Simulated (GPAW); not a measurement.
Wanted: an ASE script for a GPAW 26.7.0 run.

| Quantity | Value |
| --- | --- |
| Task | single point |
| Functional | PBE |
| Potentials or basis | GPAW PAW data sets (gpaw-data 1.2.1) |
| Cutoff | 600 eV |
| Basis | pw |
| k mesh | 8 × 8 × 8 |
| Occupations | fermi-dirac, width 0.05 eV |
| Spin | no spin polarisation |
| Maxiter | 150 |

The system is BiSe.

```xyz
2
Lattice="0.0000 2.9950 2.9950 2.9950 0.0000 2.9950 2.9950 2.9950 0.0000" Properties=species:S:1:pos:R:3 pbc="T T T"
Bi    0.0000    0.0000    0.0000
Se    2.9950    2.9950    2.9950
```

Measurements of this composition are mostly on another form, of space group No. 164.

One way to write it, as run:

run.py

```python
from ase import Atoms
from ase.dft.bandgap import bandgap
from ase.io import write
from ase.units import Bohr, GPa
from gpaw import GPAW, PW
from gpaw.elf import elf_from_dft_calculation

atoms = Atoms(['Bi', 'Se'],
              cell=[[0.0, 2.995, 2.995],
                    [2.995, 0.0, 2.995],
                    [2.995, 2.995, 0.0]],
              scaled_positions=[[0.0, 0.0, 0.0],
                                [0.5, 0.5, 0.5]],
              pbc=True)

calc = GPAW(mode=PW(600),
            xc='PBE',
            kpts={'size': (8, 8, 8), 'gamma': True},
            occupations={'name': 'fermi-dirac', 'width': 0.05},
            nbands=20,
            convergence={'density': 1e-05, 'energy': 1e-05},
            maxiter=150,
            txt='gpaw.txt')
atoms.calc = calc
energy = atoms.get_potential_energy()
forces = atoms.get_forces()
stress = atoms.get_stress()
calc.write('gs.gpw')
write('result.traj', atoms)
print(f'Energy: {energy:.6f} eV')
print('Forces (eV/A):')
print(forces.round(4))
print('Stress (GPa):', (stress / GPa).round(3))
print('Fermi level:', round(calc.get_fermi_level(), 4), 'eV')
print(f'Gap: {bandgap(calc)[0]:.4f} eV, direct: {bandgap(calc, direct=True)[0]:.4f} eV')

# fields on the real-space grid
write('density.cube', atoms, data=calc.get_pseudo_density() * Bohr**3)
write('potential.cube', atoms, data=calc.get_electrostatic_potential())
write('elf.cube', atoms, data=elf_from_dft_calculation(calc).data)
```

Potentials or basis: GPAW PAW data sets (gpaw-data 1.2.1), pw.

The run is started by

```console
$ OMP_NUM_THREADS=1 python run.py
```

Results of the run:

```
Pressure               : 5.7 GPa
Band gap on the k mesh : none (metal or under the smearing width)
```

Caveat: spin-orbit coupling is left out, which moves the levels of the heavy elements.

Run time: 14 s on 1 thread of Intel(R) Xeon(R) Platinum 8488C (Sapphire Rapids), on a shared host, peak memory 0.17 GiB.
